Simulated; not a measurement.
# K2PtI6: the cell at several levels of theory, part 2 of 2

Plane waves. The steps go on from the part before.

**3. Relaxing with r2SCAN**

Start: the result of step 2.

Contents of input.yaml:

```yaml
crystal:
  lattice:
    - [7.7282233759, 0.0, 0.0]
    - [0.0, 7.7282233759, 0.0]
    - [0.0, 0.0, 12.1237720455]
  atoms:
    - { symbol: K, position: [0.5, 0.0, 0.75] }
    - { symbol: K, position: [0.0, 0.5, 0.75] }
    - { symbol: K, position: [0.5, 0.0, 0.25] }
    - { symbol: K, position: [0.0, 0.5, 0.25] }
    - { symbol: Pt, position: [0.5, 0.5, 0.5] }
    - { symbol: Pt, position: [0.0, 0.0, 0.0] }
    - { symbol: I, position: [0.7047663185, 0.1912759046, 0.0] }
    - { symbol: I, position: [0.6912759046, 0.2047663185, 0.5] }
    - { symbol: I, position: [0.3087240954, 0.7952336815, 0.5] }
    - { symbol: I, position: [0.2952336815, 0.8087240954, 0.0] }
    - { symbol: I, position: [0.7952336815, 0.6912759046, 0.5] }
    - { symbol: I, position: [0.2047663185, 0.3087240954, 0.5] }
    - { symbol: I, position: [0.0, 0.0, 0.2234202536] }
    - { symbol: I, position: [0.5, 0.5, 0.2765797464] }
    - { symbol: I, position: [0.0, 0.0, 0.7765797464] }
    - { symbol: I, position: [0.5, 0.5, 0.7234202536] }
    - { symbol: I, position: [0.8087240954, 0.7047663185, 0.0] }
    - { symbol: I, position: [0.1912759046, 0.2952336815, 0.0] }
kpoints:
  mp_grid: { grid: [4, 4, 2] }
hamiltonian:
  xc: r2scan
scf:
  occupations: { method: fermi_dirac, width: 0.02 }
relax:
  f_tol: 0.005
  cell: {}
output:
  write_density: true
  write_potential: true
  elf: true
  volumetric_format: npy
```

What it wrote:

```text
Engine: dft, x86_64-unknown-linux-gnu
Pseudopotentials: kind: paw
Pseudopotential: K, paw, valence charge 9, recommended cutoff 500 eV (meta_gga), K.paw
Pseudopotential: Pt, paw, valence charge 18, recommended cutoff 500 eV (meta_gga), Pt.paw
Pseudopotential: I, paw, valence charge 17, recommended cutoff 500 eV (meta_gga), I.paw
Functional definition: r2SCAN
  parameter k0 = 0.174
  parameter k1 = 0.065
  parameter a1 = 4.9479
  exchange = r2scan_x(k0 = k0, k1 = k1, a1 = a1)
  correlation = r2scan_c
Crystal: 18 atoms, lattice volume = 724.098 Å³
Basis set: ecut = 500 eV, 18345 PW (Γ), exchange–correlation on 240×240×360 points (64 copies of the dense FFT grid, shifted against one another)
Bands: 166, of which v1, the nominal top of the filled ones, is band 138 counted from 1 (137 counted from 0)
Symmetry: 16 space group operations
Space group: P4/mnc (ITA 128), of the structure as read, at distance tolerance 9.0e-5 Å
k-points: 12 of 32
Non-local potential: K, projectors of the file, l = 0: 3, l = 1: 2, l = 2: 2
Non-local potential: Pt, projectors of the file, l = 0: 3, l = 1: 2, l = 2: 2, l = 3: 1
Non-local potential: I, projectors of the file, l = 0: 2, l = 1: 2, l = 2: 2, l = 3: 2
PAW form: soft (Blöchl's): semilocal exchange-correlation on the pseudo side does not see the compensation charge
PAW frozen core: K, regenerated for the run's functional (the file was generated under x = pbe(κ = 0.804, μ = 0.2195149727645171), c = pbe(β = 0.06672455060314922))
PAW frozen core: Pt, regenerated for the run's functional (the file was generated under x = pbe(κ = 0.804, μ = 0.2195149727645171), c = pbe(β = 0.06672455060314922))
PAW frozen core: I, regenerated for the run's functional (the file was generated under x = pbe(κ = 0.804, μ = 0.2195149727645171), c = pbe(β = 0.06672455060314922))
PAW one-centre angular grid: K, 302 points (default); XC on 160 Gauss nodes
PAW one-centre angular grid: Pt, 590 points (default); XC on 160 Gauss nodes
PAW one-centre angular grid: I, 590 points (default); XC on 160 Gauss nodes
Initial density: superposition of atomic densities (neutral atoms: chi_scale 0, normalization atom), corrected by the library's trained network
Initial wavefunctions: pseudopotential atomic-orbital guess
Functional: x = r2scan, c = r2scan; τ floored in thin density (d = 2e-4 eV/Å³)
SCF iter   1: F=—  HF=-121595.633579 eV  |F-HF|=—  |Δ(HF+E_count)|=         —  Δρ=3.78e-3  dr2=9.34e-2  dr2_τ=1.23e-1  ethr=1.77e-3  ⟨swp⟩=7.8  Hψ=8313  notcnv=0  defer=132
preconditioner: auto → Resta (q_TF=auto, 2.323 Å⁻¹)  ε∞=2.8  [insulator: Δε(μ)=1.019 eV  Ē_g=11.753 eV  σ=0.020 eV  W_gap=1.00  n_scr=144 (ndim 8)  ℏωp=15.9 eV  f_vac=0.134  D(μ)=0.00/eV (n_scr^D=0)  ε∞_Penn≈2.8]
SCF iter   2: F=—  HF=-121595.736375 eV  |F-HF|=—  |Δ(HF+E_count)|=   1.03e-1  Δρ=2.10e-3  dr2=3.23e-2  dr2_τ=6.20e-3  ethr=3.38e-5  ⟨swp⟩=3.7  Hψ=4056  notcnv=0  defer=285
SCF iter   3: F=—  HF=-121595.736512 eV  |F-HF|=—  |Δ(HF+E_count)|=   1.36e-4  Δρ=1.06e-3  dr2=6.47e-3  dr2_τ=9.87e-4  ethr=1.17e-5  ⟨swp⟩=3.0  Hψ=2310  notcnv=0  defer=285
SCF iter   4: F=—  HF=-121595.738524 eV  |F-HF|=—  |Δ(HF+E_count)|=   2.01e-3  Δρ=4.98e-4  dr2=1.42e-3  dr2_τ=6.61e-5  ethr=2.34e-6  ⟨swp⟩=2.0  Hψ=1987  notcnv=0  defer=285
SCF iter   5: F=—  HF=-121595.739663 eV  |F-HF|=—  |Δ(HF+E_count)|=   1.14e-3  Δρ=1.21e-4  dr2=1.13e-4  dr2_τ=4.98e-6  ethr=5.14e-7  ⟨swp⟩=2.0  Hψ=2499  notcnv=0  defer=285
SCF iter   6: F=—  HF=-121595.736707 eV  |F-HF|=—  |Δ(HF+E_count)|=   2.96e-3  Δρ=2.63e-5  dr2=7.04e-6  dr2_τ=2.69e-7  ethr=4.10e-8  ⟨swp⟩=2.0  Hψ=3119  notcnv=0  defer=285
SCF iter   7: F=—  HF=-121595.738253 eV  |F-HF|=—  |Δ(HF+E_count)|=   1.55e-3  Δρ=5.09e-6  dr2=3.14e-7  dr2_τ=1.39e-8  ethr=2.55e-9  ⟨swp⟩=2.0  Hψ=2547  notcnv=0  defer=285
SCF iter   8: F=-121595.738254 eV  HF=-121595.738254 eV  |F-HF|=7.36e-9  |Δ(HF+E_count)|=   1.65e-7  Δρ=1.25e-6  dr2=1.42e-8  dr2_τ=1.44e-9  ethr=3.62e-11  ⟨swp⟩=10.0  Hψ=14017  notcnv=0
SCF 1 converged in 8 iterations: F = -121595.738254 eV  dr2 = 1.42e-8
relax step   1: F+E_penalty+E_count = -121595.73825355 eV  Δ(F+E_penalty+E_count) = +0.000e0 eV  max|allowed force component| = 9.318e-2 eV/Å  Δτ_max = 0.0000 Å  P = -0.606 GPa  Ω = 724.098 Å³  (8 SCF iters, dr2 threshold 1.00e-7 eV, accepted)
[... 14 lines left out ...]
relax step   2: F+E_penalty+E_count = -121595.77299484 eV  Δ(F+E_penalty+E_count) = -3.474e-2 eV  max|allowed force component| = 3.626e-2 eV/Å  Δτ_max = 0.0095 Å  P = -0.100 GPa  Ω = 709.235 Å³  energy of the carried Pulay correction = +1.896e-3 eV  (7 SCF iters, dr2 threshold 1.03e-6 eV, accepted)
[... 12 lines left out ...]
relax step   3: F+E_penalty+E_count = -121595.77954815 eV  Δ(F+E_penalty+E_count) = -6.553e-3 eV  max|allowed force component| = 1.374e-2 eV/Å  Δτ_max = 0.0237 Å  P = +0.014 GPa  Ω = 697.927 Å³  energy of the carried Pulay correction = +3.365e-3 eV  (7 SCF iters, dr2 threshold 8.22e-8 eV, accepted)
[... 12 lines left out ...]
relax step   4: F+E_penalty+E_count = -121595.77967950 eV  Δ(F+E_penalty+E_count) = -1.313e-4 eV  max|allowed force component| = 6.009e-4 eV/Å  Δτ_max = 0.0050 Å  P = +0.001 GPa  Ω = 700.273 Å³  energy of the carried Pulay correction = +3.059e-3 eV  (7 SCF iters, dr2 threshold 1.18e-8 eV, accepted)
[... 10 lines left out ...]
relax step   5: F+E_penalty+E_count = -121595.77680357 eV  Δ(F+E_penalty+E_count) = +2.876e-3 eV  max|allowed force component| = 6.042e-4 eV/Å  Δτ_max = 0.0000 Å  P = -0.002 GPa  Ω = 700.273 Å³  stress off target by 7.88e-3 GPa  SCF on the basis re-selected at this cell (its energy is not comparable with the rows above)  (5 SCF iters)
basis re-selected at this cell: Δ(F+E_penalty+E_count) = +2.876e-3 eV, ΔP = -0.002 GPa vs the last step (what re-selecting the basis moved, of the pressure what is left beyond the Pulay correction that the steps carried, after the strain that the cell walked since its last selection, with what the two solves' SCF thresholds leave and, on support functions, any second-order correction that the steps lacked; it is no measure of the basis error at this ecutwfc). This SCF's stress stands 7.88e-3 GPa from its target on what of the cell is left free (relax.cell.stress_tol is 5.00e-2 GPa) and its largest allowed force component is 6.04e-4 eV/Å (relax.f_tol is 5.00e-3 eV/Å): within both
SCF converged after 5 iterations
Free energy (F): -121595.776804 eV
Harris-Foulkes:  -121595.776804 eV  (|F-HF|=1.46e-10)
Internal energy: -121595.776804 eV  (E = F + TS)
E sigma→0 (E₀):  -121595.776804 eV
Fermi energy:    5.194135 eV
--- Per-component energies (eV) ---
  E_band       = -6164.732008
  E_kinetic    = 4549.338063
  E_local      = -36012.183365  (includes V_loc(G=0)·N_el)
  E_nonlocal   = -636.923463
  E_hartree    = 17330.236264
  E_xc         = -2484.114286
  E_vxc        = -3092.570979  (∫ρ·V_xc dr)
  E_paw        = -80171.674415  (= ΣΔE_a)
  E_vpaw       = -5819.162525  (= ΣTr[D̂ρ^β])
  E_aug_tail   = -0.000076  (compensation charges beyond the density's cutoff)
  E_vtau       = 186.296618  (kinetic-family band-sum trace: ∫τ·v_τ [+ j·A + Jᵃ·Aᵃ] dr)
  E_ewald      = -24170.084433
  E_core_change = -0.371093  (= ΣΔE_core)
  E_smearing   = -0.000000  (= −TS)
  E_closure    = 0.000000  (closes the sum)
  Σ components = -121595.776804   (vs F -121595.776804, Δ=0.00e0)
--- Forces (eV/Å), atoms counted from 1 ---
  atom   1  K      0.00000000     0.00000000    -0.00000000
  atom   2  K      0.00000000    -0.00000000    -0.00000000
  atom   3  K      0.00000000     0.00000000     0.00000000
  atom   4  K      0.00000000     0.00000000     0.00000000
  atom   5  Pt     0.00000000     0.00000000     0.00000000
  atom   6  Pt    -0.00000000     0.00000000     0.00000000
  atom   7  I     -0.00020351     0.00060422     0.00000000
  atom   8  I      0.00060422    -0.00020351     0.00000000
  atom   9  I     -0.00060422     0.00020351     0.00000000
  atom  10  I      0.00020351    -0.00060422     0.00000000
  atom  11  I      0.00020351     0.00060422     0.00000000
  atom  12  I     -0.00020351    -0.00060422     0.00000000
  atom  13  I      0.00000000    -0.00000000     0.00058869
  atom  14  I     -0.00000000     0.00000000    -0.00058869
  atom  15  I     -0.00000000    -0.00000000    -0.00058869
  atom  16  I      0.00000000     0.00000000     0.00058869
  atom  17  I     -0.00060422    -0.00020351     0.00000000
  atom  18  I      0.00060422     0.00020351     0.00000000
  max |Σ_I F_I| component: 3.04e-18 eV/Å
--- Stress (GPa, compression-positive) ---
        0.001162       0.000000       0.000000
        0.000000       0.001162       0.000000
        0.000000       0.000000      -0.007882
  P = ⅓ Tr σ = -0.0019 GPa (-0.019 kbar)
--- Band table (eV; the first three rows and the last of 12) ---
  k-point 0: bands = ["-95.8461", "-95.8461", "-49.4489", "-49.4489", "-49.4269", "-49.4269", "-49.4269", "-49.4269", "-40.4209", "-40.4209", "-40.4191", "-40.4191", "-40.3499", "-40.3499", "-40.3499", "-40.3499", "-40.3498", "-40.3498", "-40.3498", "-40.3498", "-40.3053", "-40.3053", "-40.3049", "-40.3049", "-40.3033", "-40.3033", "-40.3033", "-40.3033", "-40.2356", "-40.2356", "-40.2354", "-40.2354", "-40.2354", "-40.2354", "-40.2352", "-40.2352", "-40.2331", "-40.2331", "-40.2315", "-40.2315", "-40.2315", "-40.2315", "-40.2301", "-40.2301", "-40.1576", "-40.1576", "-40.1576", "-40.1576", "-40.1557", "-40.1557", "-40.1557", "-40.1557", "-40.0367", "-40.0367", "-40.0364", "-40.0364", "-40.0364", "-40.0364", "-40.0362", "-40.0362", "-40.0357", "-40.0357", "-40.0351", "-40.0351", "-40.0351", "-40.0351", "-40.0348", "-40.0348", "-25.7670", "-25.7669", "-25.7667", "-25.7666", "-8.5591", "-8.5057", "-8.5057", "-8.4985", "-8.4985", "-8.4922", "-8.4873", "-8.4873", "-8.4754", "-8.4754", "-8.4700", "-8.4663", "-8.0911", "-7.8610", "-7.3054", "-7.2739", "-7.2670", "-7.1257", "-7.1195", "-7.1195", "-7.0984", "-7.0984", "-6.9817", "-6.9463", "-0.3797", "0.0256", "0.3254", "0.5284", "0.5290", "0.5534", "0.8537", "0.8537", "0.8998", "0.9166", "1.0006", "1.0006", "1.6217", "1.7522", "1.7522", "1.9558", "1.9558", "2.2654", "3.0038", "3.1843", "3.2493", "3.2493", "3.2537", "3.3112", "3.3112", "3.5153", "3.7565", "3.7712", "3.7712", "3.7861", "3.7861", "3.9472", "3.9472", "4.2285", "4.2886", "4.3197", "4.5178", "4.5178", "4.6100", "4.6100", "4.6577", "4.6577", "5.7494", "6.5579", "6.6897", "6.7091", "8.5237", "9.2640", "9.2823", "9.7733", "10.1800", "10.6245", "10.9234", "11.0501", "11.1167", "11.1167", "11.1728", "11.1728", "11.2310", "11.3089", "11.6607", "11.6972", "11.9187", "11.9834", "12.3100", "12.3100", "12.4826", "12.4826", "12.6810", "12.8073"]
[... 3 lines left out ...]
--- Relaxed structure (4 steps of the walk, 4 accepted, 1 SCFs on fresh bases) ---
  F+E_penalty+E_count = -121595.77680357 eV   max|allowed force component| = 6.042e-4 eV/Å   (the final SCF, on the basis selected at the relaxed cell)
  cell:  # Å, volume = 700.2731 Å³
    - [7.657939824685651, -9.94502099113869e-34, 0.0]
    - [-9.94502099113869e-34, 7.657939824685651, 0.0]
    - [0.0, 0.0, 11.941077685244794]
  atoms:
    - { symbol: K, position: [0.5000000000000001, 2.9617043163667796e-20, 0.7500000000000001] }
    - { symbol: K, position: [-4.364616887277345e-20, 0.5000000000000001, 0.7500000000000001] }
    - { symbol: K, position: [0.5000000000000001, 2.961704316366789e-20, 0.25] }
    - { symbol: K, position: [-4.3646168872773346e-20, 0.5000000000000001, 0.25] }
    - { symbol: Pt, position: [0.5000000000000001, 0.5000000000000001, 0.5] }
    - { symbol: Pt, position: [-4.364616887277335e-20, 2.961704316366781e-20, -3.974568561726095e-21] }
    - { symbol: I, position: [0.7045870041109088, 0.19310969164747527, -3.974568561726095e-21] }
    - { symbol: I, position: [0.6931096916474754, 0.20458700411090858, 0.5] }
    - { symbol: I, position: [0.3068903083525248, 0.7954129958890914, 0.5] }
    - { symbol: I, position: [0.29541299588909153, 0.8068903083525248, -3.974568561726095e-21] }
    - { symbol: I, position: [0.7954129958890914, 0.6931096916474754, 0.5] }
    - { symbol: I, position: [0.20458700411090858, 0.3068903083525248, 0.5] }
    - { symbol: I, position: [-4.364616887277336e-20, 2.9617043163667615e-20, 0.22584925672769673] }
    - { symbol: I, position: [0.5000000000000001, 0.5000000000000001, 0.2741507432723033] }
    - { symbol: I, position: [-4.364616887277336e-20, 2.961704316366759e-20, 0.7741507432723035] }
    - { symbol: I, position: [0.5000000000000001, 0.5000000000000001, 0.7258492567276968] }
    - { symbol: I, position: [0.8068903083525248, 0.7045870041109088, -3.974568561726095e-21] }
    - { symbol: I, position: [0.19310969164747527, 0.29541299588909153, -3.974568561726095e-21] }
```

Wall time 24 s (1 × NVIDIA H100 80GB HBM3 with 4 threads of AMD EPYC 7R13 (Zen 3), shared host); peak host memory 2.3 GiB.

Step by step:

```tsv
step	energy change (meV/atom)	largest force (eV/Å)	pressure (GPa)	volume (Å³/atom)
1	0.0	0.0932	-0.61	40.228
2	-1.9	0.0363	-0.10	39.402
3	-2.3	0.0137	0.01	38.774
4	-2.3	0.0006	0.00	38.904
5	-2.1	0.0006	0.00	38.904
```

Step 5 solves the same cell on a plane-wave basis chosen anew, so the energy can jump there without a move.

The table lists every geometry solved, with passes on a fresh basis, whose energies don't compare exactly with the rows above.

```
                       before   after   change
                a (Å)   7.728   7.658  -0.91 %
                c (Å)  12.124  11.941  -1.51 %
     volume (Å³/atom)  40.228  38.904  -3.29 %
shortest distance (Å)   2.709   2.697  -0.44 %
          space group  P4/mnc  P4/mnc     same
```

**4. Results**

The summary covers parts 1 to 2.

| level | a (Å) | c (Å) | volume (Å³/atom) | space group | SCF geometries |
| --- | --- | --- | --- | --- | --- |
| PBE | 7.728 | 12.124 | 40.228 | P4/mnc | 4 |
| r2SCAN | 7.658 | 11.941 | 38.904 | P4/mnc | 5 |

From the start to the first minimum the volume moved by +3.4 %. The volume runs from r2SCAN (least) to PBE (most), a spread of 3.4 %, or 1.1 % in length if all axes shared it alike.
